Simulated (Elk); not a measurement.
Si in Elk: the effect of functional

Crystal: Si.

```xyz
2
Lattice="0.0000 2.7219 2.7219 2.7219 0.0000 2.7219 2.7219 2.7219 0.0000" Properties=species:S:1:pos:R:3 pbc="T T T"
Si    2.7219    2.7219    2.7219
Si    4.0828    4.0828    4.0828
```

Alike in all runs:

```yaml
Program: Elk 11.2.3 (patched build)
Task: band structure
Potentials_or_basis: APW+lo
rgkmax: 8
k_mesh: 8 × 8 × 8
Occupations: fermi-dirac, width 0.05 eV
Spin: no spin polarisation
```

```csv
functional,gap on the mesh (eV)
LDA,0.53
PBEsol,0.52
TB-mBJ,?
```

What does the run with functional TB-mBJ give?

gap on the mesh 1.29 eV.

Caveats: some core charge leaks from the spheres; this is a model potential without an energy functional, so only levels have meaning (some runs).

A k mesh can miss the band edges.

Timing: 3 timed runs behind this (inputs of 2 atoms) needed 10 to 29 s of wall time each, on 2 threads of Arm Neoverse V1. The hosts were shared with other jobs.
